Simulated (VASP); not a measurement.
# HfS2 (P-3m1) in VASP: notebook, part 2 of 3

VASP 6.6.1.

### Step 3. Band structure, PBE

POSCAR

```
HfS2
1.0
    3.6396641800      0.0000000000      0.0000000000
   -1.8198320900      3.1520416411      0.0000000000
    0.0000000000      0.0000000000      6.0555624700
Hf S
1 2
Direct
    0.0000000000      0.0000000000      0.0000000000
    0.3333333333      0.6666666667      0.2360479500
    0.6666666667      0.3333333333      0.7639520500
```

INCAR.step1

```
ALGO     = Normal         # electronic algorithm
EDIFF    = 1E-6           # SCF threshold, eV
ENCUT    = 520            # plane-wave cutoff, eV
GGA      = PE             # functional
ISIF     = 2              # what is computed and relaxed
ISMEAR   = -1             # smearing method
LASPH    = True           # aspherical terms in the spheres
LCHARG   = True           # write CHGCAR
LMAXMIX  = 4              # l up to which the mixer works
LREAL    = False          # projectors in reciprocal space
LWAVE    = False          # write WAVECAR
NELM     = 60             # most SCF steps
PREC     = Accurate       # precision mode
SIGMA    = 0.05           # smearing width, eV
```

KPOINTS.step1

```
k-points
0
Gamma
  8 8 5
```

INCAR.step2

```
ALGO     = Normal         # electronic algorithm
EDIFF    = 1E-6           # SCF threshold, eV
ENCUT    = 520            # plane-wave cutoff, eV
GGA      = PE             # functional
ICHARG   = 11             # starting density
ISIF     = 2              # what is computed and relaxed
ISMEAR   = 0              # smearing method
LASPH    = True           # aspherical terms in the spheres
LCHARG   = False          # write CHGCAR
LMAXMIX  = 4              # l up to which the mixer works
LREAL    = False          # projectors in reciprocal space
LWAVE    = False          # write WAVECAR
NELM     = 60             # most SCF steps
PREC     = Accurate       # precision mode
SIGMA    = 0.05           # smearing width, eV
```

KPOINTS.step2

```
path GMKGALHA,LM,KH
20
line-mode
reciprocal
 0.0000000000  0.0000000000  0.0000000000  G
 0.5000000000  0.0000000000  0.0000000000  M

 0.5000000000  0.0000000000  0.0000000000  M
 0.3333333333  0.3333333333  0.0000000000  K

 0.3333333333  0.3333333333  0.0000000000  K
 0.0000000000  0.0000000000  0.0000000000  G

 0.0000000000  0.0000000000  0.0000000000  G
 0.0000000000  0.0000000000  0.5000000000  A

 0.0000000000  0.0000000000  0.5000000000  A
 0.5000000000  0.0000000000  0.5000000000  L

 0.5000000000  0.0000000000  0.5000000000  L
 0.3333333333  0.3333333333  0.5000000000  H

 0.3333333333  0.3333333333  0.5000000000  H
 0.0000000000  0.0000000000  0.5000000000  A

 0.5000000000  0.0000000000  0.5000000000  L
 0.5000000000  0.0000000000  0.0000000000  M

 0.3333333333  0.3333333333  0.0000000000  K
 0.3333333333  0.3333333333  0.5000000000  H
```

Potentials or basis: VASP PAW PBE potentials, release 64 (Hf_pv, S).

Started as:

```bash
$ cat potpaw_PBE.64/Hf_pv/POTCAR potpaw_PBE.64/S/POTCAR > POTCAR
$ cp INCAR.step1 INCAR
$ cp KPOINTS.step1 KPOINTS
$ mpirun -np 1 vasp_std > vasp.out
$ cp INCAR.step2 INCAR
$ cp KPOINTS.step2 KPOINTS
$ mpirun -np 1 vasp_std > vasp.out
```

OUTCAR:

```text
EDIFF = 1E-6
   ENCUT = 520
   GGA = PE
   ICHARG = 11
   ISIF = 2
   ISMEAR = 0
   LASPH = True
   LREAL = False
   NELM = 60
   PREC = Accurate

 ion  position               nearest neighbor table
   1  0.000  0.000  0.000-   2 2.54   3 2.54   2 2.54   3 2.54   3 2.54   2 2.54
   2  0.333  0.667  0.236-   1 2.54   1 2.54   1 2.54
   3  0.667  0.333  0.764-   1 2.54   1 2.54   1 2.54

  LATTYP: Found a hexagonal cell.
 ALAT       =     3.6396641800
 C/A-ratio  =     1.6637695596

  Lattice vectors:

 A1 = (   3.6396641800,   0.0000000000,   0.0000000000)
 A2 = (  -1.8198320900,   3.1520416411,   0.0000000000)
 A3 = (   0.0000000000,   0.0000000000,   6.0555624700)

Analysis of symmetry for initial positions (statically):
=====================================================================
 Subroutine PRICEL returns:
 Original cell was already a primitive cell.

 Routine SETGRP: Setting up the symmetry group for a
 hexagonal supercell.

[... 173 lines left out ...]
      3     -27.7059      2.00000
      4     -10.1114      2.00000
      5      -8.4636      2.00000
      6      -1.6727      2.00000
      7       0.1281      2.00000
      8       0.1281      2.00000
      9       2.7980      2.00000
     10       2.8254      2.00000
     11       2.8254      2.00000
     12       4.9012      0.00000
     13       4.9012      0.00000
     14       5.5754      0.00000
[... 401 lines left out ...]
      2     -27.7837      2.00000
      3     -27.7520      2.00000
      4      -8.8606      2.00000
      5      -8.4556      2.00000
      6      -1.8715      2.00000
      7      -0.0354      2.00000
      8       0.4802      2.00000
      9       0.4976      2.00000
     10       1.1510      2.00000
     11       1.4857      2.00000
     12       4.3344      0.00000
     13       6.9070      0.00000
     14       6.9089      0.00000
     15       9.1009      0.00000

 [... further k-points ...]

------------------------ aborting loop because EDIFF is reached ----------------------------------------

  FORCE on cell =-STRESS in cart. coord.  units (eV):
  Direction    XX          YY          ZZ          XY          YZ          ZX
  --------------------------------------------------------------------------------------
  -------------------------------------------------------------------------------------
  Total        2.2703577      2.2703577      1.1849286      0.0000000      0.0000000      0.0000000
  in kB       52.3596969     52.3596969     27.3271929      0.0000000      0.0000000      0.0000000
  external PRESSURE =      44.0155289 kB  Pullay stress =       0.0000000 kB

 VOLUME and BASIS-vectors are now :
 -----------------------------------------------------------------------------
  energy-cutoff  :      520.00
  volume of cell :       69.47
      direct lattice vectors                 reciprocal lattice vectors
     3.639664180  0.000000000  0.000000000     0.274750623  0.158627346  0.000000000
    -1.819832090  3.152041641  0.000000000     0.000000000  0.317254692  0.000000000
     0.000000000  0.000000000  6.055562470     0.000000000  0.000000000  0.165137426

 POSITION                                       TOTAL-FORCE (eV/Angst)
 -----------------------------------------------------------------------------------
      0.00000      0.00000      0.00000        -0.000000      0.000000     -0.000000
     -0.00000      2.10136      1.42940        -0.000000      0.000000     -0.021304
      1.81983      1.05068      4.62616         0.000000     -0.000000      0.021304
 -----------------------------------------------------------------------------------
    total drift:                               -0.000000     -0.000000     -0.000000

  FREE ENERGIE OF THE ION-ELECTRON SYSTEM (eV)
  ---------------------------------------------------
  free  energy   TOTEN  =       -22.3480307071 eV

  energy  without entropy=      -22.3480307071  energy(sigma->0) =      -22.34803071
```

OUTCAR.step1:

```text
EDIFF = 1E-6
   ENCUT = 520
   GGA = PE
   ISIF = 2
[... 660 lines left out ...]
      0.00000      0.00000      0.00000         0.000000      0.000000     -0.000000
     -0.00000      2.10136      1.42940         0.000000     -0.000000      0.149218
      1.81983      1.05068      4.62616        -0.000000      0.000000     -0.149218
 -----------------------------------------------------------------------------------
    total drift:                                0.000000     -0.000000     -0.000000

  FREE ENERGIE OF THE ION-ELECTRON SYSTEM (eV)
  ---------------------------------------------------
  free  energy   TOTEN  =       -22.9097197162 eV

  energy  without entropy=      -22.9097193113  energy(sigma->0) =      -22.90971951
```

Run time: 2.2 min. Hardware: 1 thread of Intel Xeon Platinum 8488C (Sapphire Rapids), shared host; peak memory 0.32 GiB.

What came out:

* Band gap on the k mesh: 1.22 eV, indirect (least direct gap 1.93 eV)
* Band gap along the path: 1.20 eV, indirect (least direct gap 1.99 eV)

Levels at the corners of the path, in eV from the valence-band top:
| point | band 8 | band 9 | band 10 | band 11 | band 12 | band 13 | band 14 | band 15 |
| --- | --- | --- | --- | --- | --- | --- | --- | --- |
| Γ | -2.73 | -0.06 | -0.04 | -0.04 | 2.04 | 2.04 | 2.71 | 5.55 |
| M | -2.42 | -2.38 | -1.74 | -1.23 | 1.34 | 4.08 | 4.08 | 6.39 |
| M | -2.42 | -2.38 | -1.74 | -1.23 | 1.34 | 4.08 | 4.08 | 6.39 |
| K | -3.43 | -2.02 | -2.02 | -1.61 | 2.63 | 3.76 | 3.76 | 5.75 |
| K | -3.43 | -2.02 | -2.02 | -1.61 | 2.63 | 3.76 | 3.76 | 5.75 |
| Γ | -2.73 | -0.06 | -0.04 | -0.04 | 2.04 | 2.04 | 2.71 | 5.55 |
| Γ | -2.73 | -0.06 | -0.04 | -0.04 | 2.04 | 2.04 | 2.71 | 5.56 |
| A | -2.71 | -1.59 | -0.13 | -0.13 | 2.01 | 2.01 | 2.96 | 5.91 |
| A | -2.71 | -1.59 | -0.13 | -0.13 | 2.01 | 2.01 | 2.96 | 5.91 |
| L | -2.53 | -2.26 | -1.05 | -0.90 | 1.20 | 4.06 | 4.12 | 5.88 |
| L | -2.53 | -2.26 | -1.05 | -0.90 | 1.20 | 4.06 | 4.12 | 5.88 |
| H | -3.57 | -2.01 | -1.75 | -1.75 | 2.80 | 3.47 | 3.47 | 6.25 |
| H | -3.57 | -2.01 | -1.75 | -1.75 | 2.80 | 3.47 | 3.47 | 6.25 |
| A | -2.71 | -1.59 | -0.13 | -0.13 | 2.01 | 2.01 | 2.96 | 5.91 |
| L | -2.53 | -2.26 | -1.05 | -0.90 | 1.20 | 4.06 | 4.12 | 5.89 |
| M | -2.42 | -2.38 | -1.74 | -1.23 | 1.34 | 4.08 | 4.08 | 6.39 |
| K | -3.43 | -2.02 | -2.02 | -1.61 | 2.63 | 3.76 | 3.76 | 5.75 |
| H | -3.57 | -2.01 | -1.75 | -1.75 | 2.80 | 3.47 | 3.47 | 6.25 |

Caveat: the log is that of the step along the path at fixed density, whose energy, stress, charges and moments have no meaning; spin-orbit coupling is left out, which moves the levels of the heavy elements; this functional lacks dispersion, which binds the layers, so the pressure and a relaxed spacing across them are unreliable.

### Step 4. Band structure, PBE, spin-orbit coupling, no magnetisation

INCAR

```
SYSTEM = HfS2
ALGO = Fast ; EDIFF = 1E-7
ENCUT = 520 ; GGA = PE
GGA_COMPAT = .False. ; ISIF = 2
ISMEAR = -1 ; LASPH = .True.
LCHARG = .False. ; LMAXMIX = 4
LORBIT = 11 ; LREAL = .False.
LSORBIT = .True. ; LWAVE = .False.
MAGMOM = 0 0 0 0 0 0 0 0 0 ; NBANDS = 35
NELM = 100 ; PREC = Accurate
SIGMA = 0.05
```

KPOINTS

```
k-points
0
Gamma
  6 6 4
  0 0 0
```

POSCAR is that of step 3.

KPOINTS_OPT

```
path GMKGALHA,LM,KH
10
line-mode
reciprocal
 0.0000000000  0.0000000000  0.0000000000  G
 0.5000000000  0.0000000000  0.0000000000  M

 0.5000000000  0.0000000000  0.0000000000  M
 0.3333333333  0.3333333333  0.0000000000  K

 0.3333333333  0.3333333333  0.0000000000  K
 0.0000000000  0.0000000000  0.0000000000  G

 0.0000000000  0.0000000000  0.0000000000  G
 0.0000000000  0.0000000000  0.5000000000  A

 0.0000000000  0.0000000000  0.5000000000  A
 0.5000000000  0.0000000000  0.5000000000  L

 0.5000000000  0.0000000000  0.5000000000  L
 0.3333333333  0.3333333333  0.5000000000  H

 0.3333333333  0.3333333333  0.5000000000  H
 0.0000000000  0.0000000000  0.5000000000  A

 0.5000000000  0.0000000000  0.5000000000  L
 0.5000000000  0.0000000000  0.0000000000  M

 0.3333333333  0.3333333333  0.0000000000  K
 0.3333333333  0.3333333333  0.5000000000  H
```

Potentials or basis: VASP PAW PBE potentials, release 64 (Hf_pv, S).

Started as:

```bash
$ cat potpaw_PBE.64/Hf_pv/POTCAR potpaw_PBE.64/S/POTCAR > POTCAR
$ mpirun -np 1 vasp_ncl > vasp.out
```

OUTCAR:

```text
SYSTEM = HfS2
   EDIFF = 1E-7
   ENCUT = 520
   GGA = PE
   ISIF = 2
   ISMEAR = -1
   LASPH = .True.
   LORBIT = 11
   LREAL = .False.
   LSORBIT = .True.
   NELM = 100
   PREC = Accurate

 ion  position               nearest neighbor table
   1  0.000  0.000  0.000-   2 2.54   3 2.54   2 2.54   3 2.54   3 2.54   2 2.54
   2  0.333  0.667  0.236-   1 2.54   1 2.54   1 2.54
   3  0.667  0.333  0.764-   1 2.54   1 2.54   1 2.54

  LATTYP: Found a hexagonal cell.
 ALAT       =     3.6396641800
 C/A-ratio  =     1.6637695596

  Lattice vectors:

 A1 = (   3.6396641800,   0.0000000000,   0.0000000000)
 A2 = (  -1.8198320900,   3.1520416411,   0.0000000000)
 A3 = (   0.0000000000,   0.0000000000,   6.0555624700)

Analysis of symmetry for initial positions (statically):
=====================================================================
 Subroutine PRICEL returns:
 Original cell was already a primitive cell.

 Routine SETGRP: Setting up the symmetry group for a
 hexagonal supercell.

 Subroutine GETGRP returns: Found 12 space group operations
 (whereof 12 operations were pure point group operations)
 out of a pool of 24 trial point group operations.

The static configuration has the point symmetry D_3d.

Analysis of symmetry for dynamics (positions and initial velocities):
=====================================================================
 Subroutine PRICEL returns:
 Original cell was already a primitive cell.

 Routine SETGRP: Setting up the symmetry group for a
 hexagonal supercell.

 Subroutine GETGRP returns: Found 12 space group operations
 (whereof 12 operations were pure point group operations)
 out of a pool of 24 trial point group operations.

The dynamic configuration has the point symmetry D_3d.

Analysis of structural, dynamic, and magnetic symmetry:
[... 1080 lines left out ...]
 POSITION                                       TOTAL-FORCE (eV/Angst)
 -----------------------------------------------------------------------------------
      0.00000      0.00000      0.00000        -0.000000      0.000000      0.000000
     -0.00000      2.10136      1.42940        -0.000000      0.000000      0.144777
      1.81983      1.05068      4.62616         0.000000     -0.000000     -0.144777
 -----------------------------------------------------------------------------------
    total drift:                                0.000000     -0.000000      0.000000

  FREE ENERGIE OF THE ION-ELECTRON SYSTEM (eV)
  ---------------------------------------------------
  free  energy   TOTEN  =       -23.5530306526 eV

  energy  without entropy=      -23.5530298539  energy(sigma->0) =      -23.55303025

 Spin-Orbit-Coupling matrix elements

 Ion:    1  E_soc:     -1.2863993
 l=   1
     0.0000000    -0.2081879    -0.2085167
    -0.2081879     0.0000000    -0.2081879
    -0.2085167    -0.2081879     0.0000000
 l=   2
     0.0000000    -0.0013372     0.0000000    -0.0013372    -0.0046144
    -0.0013372     0.0000000    -0.0033876    -0.0015688    -0.0013372
     0.0000000    -0.0033876     0.0000000    -0.0033876     0.0000000
    -0.0013372    -0.0015688    -0.0033876     0.0000000    -0.0013372
    -0.0046144    -0.0013372     0.0000000    -0.0013372     0.0000000
 l=   3
     0.0000000     0.0000000     0.0000000     0.0000000     0.0000000     0.0000000     0.0000000
     0.0000000     0.0000000     0.0000000     0.0000000     0.0000000     0.0000000     0.0000000
     0.0000000     0.0000000     0.0000000     0.0000000     0.0000000     0.0000000     0.0000000
     0.0000000     0.0000000     0.0000000     0.0000000     0.0000000     0.0000000     0.0000000
[... 29 lines left out ...]
 l=   2
     0.0000000     0.0000000     0.0000000     0.0000000     0.0000000
     0.0000000     0.0000000     0.0000000     0.0000000     0.0000000
     0.0000000     0.0000000     0.0000000     0.0000000     0.0000000
     0.0000000     0.0000000     0.0000000     0.0000000     0.0000000
     0.0000000     0.0000000     0.0000000     0.0000000     0.0000000
 l=   3
     0.0000000     0.0000000     0.0000000     0.0000000     0.0000000     0.0000000     0.0000000
     0.0000000     0.0000000     0.0000000     0.0000000     0.0000000     0.0000000     0.0000000
     0.0000000     0.0000000     0.0000000     0.0000000     0.0000000     0.0000000     0.0000000
     0.0000000     0.0000000     0.0000000     0.0000000     0.0000000     0.0000000     0.0000000
     0.0000000     0.0000000     0.0000000     0.0000000     0.0000000     0.0000000     0.0000000
     0.0000000     0.0000000     0.0000000     0.0000000     0.0000000     0.0000000     0.0000000
     0.0000000     0.0000000     0.0000000     0.0000000     0.0000000     0.0000000     0.0000000

 total charge

# of ion       s       p       d       tot
------------------------------------------
    1        0.310   6.579   1.439   8.329
    2        1.341   2.434   0.000   3.775
    3        1.341   2.434   0.000   3.775
--------------------------------------------------
tot          2.992  11.448   1.439  15.879

 magnetization (x)

# of ion       s       p       d       tot
------------------------------------------
    1       -0.000   0.000   0.000  -0.000
    2       -0.000   0.000   0.000  -0.000
    3       -0.000   0.000   0.000  -0.000
--------------------------------------------------
tot         -0.000   0.000   0.000  -0.000

 magnetization (y)

# of ion       s       p       d       tot
------------------------------------------
    1        0.000   0.000   0.000   0.000
    2        0.000   0.000   0.000   0.000
    3        0.000  -0.000   0.000  -0.000
--------------------------------------------------
tot          0.000  -0.000   0.000  -0.000

 magnetization (z)

# of ion       s       p       d       tot
------------------------------------------
    1       -0.000   0.000  -0.000  -0.000
    2        0.000   0.000   0.000   0.000
    3        0.000   0.000   0.000   0.000
--------------------------------------------------
tot         -0.000   0.000  -0.000  -0.000
```

OSZICAR:

```text
N       E                     dE             d eps       ncg     rms          rms(c)
DAV:   1     0.109753497933E+03    0.10975E+03   -0.10518E+04  1688   0.112E+03
DAV:   2    -0.173570178406E+02   -0.12711E+03   -0.12113E+03  2148   0.267E+02
DAV:   3    -0.252541588998E+02   -0.78971E+01   -0.78262E+01  2144   0.551E+01
[... 50 lines left out ...]
DAV:   1     0.103324473578E+04   -0.15106E+05     1340
DAV:   2    -0.110500210258E+04   -0.21382E+04     1600
DAV:   3    -0.123368288802E+04   -0.12868E+03     1637
DAV:   4    -0.123610435002E+04   -0.24215E+01     1618
DAV:   5    -0.123615884692E+04   -0.54497E-01     1647
DAV:   6    -0.123616033929E+04   -0.14924E-02     1642
DAV:   7    -0.123616039237E+04   -0.53080E-04     1640
DAV:   8    -0.123616039468E+04   -0.23080E-05     1629
DAV:   9    -0.123616039478E+04   -0.10265E-06     1264
DAV:  10    -0.123616039479E+04   -0.82973E-08     1074
```

It took 7.4 min on 1 thread of Intel Xeon Platinum 8488C (Sapphire Rapids), shared host; peak memory 0.39 GiB.

What came out:

```
Free energy                                           : -23.5530 eV
Pressure                                              : 1.4 GPa
Largest force                                         : 0.145 eV/Å
Valence electrons inside the program's atomic spheres : Hf 8.33; S 3.77
```

Forces on the atoms (eV/Å):
```
Hf   0.000  0.000  0.000
S    0.000  0.000  0.145
S    0.000  0.000 -0.145
```

Stress tensor (GPa, compression positive):
```
1.08 0.00 0.00
0.00 1.08 0.00
0.00 0.00 1.91
```

Caveat: this functional lacks dispersion, which binds the layers, so the pressure and a relaxed spacing across them are unreliable.

### Step 5. Band structure, LDA

INCAR

```
SYSTEM = HfS2
ALGO = Fast
EDIFF = 1E-6
ENCUT = 520
GGA = CA
ISIF = 2
ISMEAR = -1
LASPH = .TRUE.
LCHARG = .FALSE.
LMAXMIX = 4
LREAL = .FALSE.
LWAVE = .FALSE.
NELM = 80
PREC = Accurate
SIGMA = 0.05
```

KPOINTS

```
k-points
0
G
  8 8 5
  0 0 0
```

POSCAR is that of step 4.

KPOINTS_OPT is that of step 4.

Potentials or basis: VASP PAW LDA potentials, release 64 (Hf_pv, S).

Started as:

```bash
$ cat potpaw_LDA.64/Hf_pv/POTCAR potpaw_LDA.64/S/POTCAR > POTCAR
$ mpirun -np 1 vasp_std > vasp.out
```

It took 75 s on 1 thread of Intel Xeon Platinum 8488C (Sapphire Rapids), shared host; peak memory 0.2 GiB.

It converged, with:

```
Free energy             : -24.8064 eV
Pressure                : -4.2 GPa
Largest force           : 0.251 eV/Å
Band gap on the k mesh  : 1.06 eV, indirect (least direct gap 1.77 eV)
Band gap along the path : 1.03 eV, indirect (least direct gap 1.83 eV)
```

Forces in eV/Å, atoms in the order of the input:
```
Hf   0.000  0.000  0.000
S    0.000  0.000 -0.251
S    0.000  0.000  0.251
```

Stress tensor (GPa, compression positive):
```
-4.81  0.00  0.00
 0.00 -4.81  0.00
 0.00  0.00 -3.06
```

Levels at the corners of the path, in eV from the valence-band top:
| point | band 8 | band 9 | band 10 | band 11 | band 12 | band 13 | band 14 | band 15 |
| --- | --- | --- | --- | --- | --- | --- | --- | --- |
| Γ | -2.77 | -0.07 | -0.03 | -0.03 | 1.87 | 1.87 | 2.53 | 5.24 |
| M | -2.46 | -2.44 | -1.78 | -1.23 | 1.19 | 3.89 | 3.90 | 6.18 |
| M | -2.46 | -2.44 | -1.78 | -1.23 | 1.19 | 3.89 | 3.90 | 6.18 |
| K | -3.48 | -2.05 | -2.05 | -1.62 | 2.45 | 3.61 | 3.61 | 5.59 |
| K | -3.48 | -2.05 | -2.05 | -1.62 | 2.45 | 3.61 | 3.61 | 5.59 |
| Γ | -2.77 | -0.07 | -0.03 | -0.03 | 1.87 | 1.87 | 2.53 | 5.24 |
| Γ | -2.77 | -0.07 | -0.03 | -0.03 | 1.87 | 1.87 | 2.53 | 5.24 |
| A | -2.75 | -1.68 | -0.12 | -0.12 | 1.84 | 1.84 | 2.79 | 5.84 |
| A | -2.75 | -1.68 | -0.12 | -0.12 | 1.84 | 1.84 | 2.79 | 5.84 |
| L | -2.57 | -2.31 | -1.04 | -0.90 | 1.03 | 3.88 | 3.94 | 5.66 |
| L | -2.57 | -2.31 | -1.04 | -0.90 | 1.03 | 3.88 | 3.94 | 5.67 |
| H | -3.63 | -2.04 | -1.77 | -1.77 | 2.61 | 3.30 | 3.30 | 6.14 |
| H | -3.63 | -2.04 | -1.77 | -1.77 | 2.61 | 3.30 | 3.30 | 6.14 |
| A | -2.75 | -1.68 | -0.12 | -0.12 | 1.84 | 1.84 | 2.79 | 5.84 |
| L | -2.57 | -2.31 | -1.04 | -0.90 | 1.03 | 3.88 | 3.94 | 5.66 |
| M | -2.46 | -2.44 | -1.78 | -1.23 | 1.19 | 3.89 | 3.90 | 6.18 |
| K | -3.48 | -2.05 | -2.05 | -1.62 | 2.45 | 3.61 | 3.61 | 5.59 |
| H | -3.63 | -2.04 | -1.77 | -1.77 | 2.61 | 3.30 | 3.30 | 6.14 |

Caveat: spin-orbit coupling is left out, which moves the levels of the heavy elements.

(Part 2 of 3 ends here.)
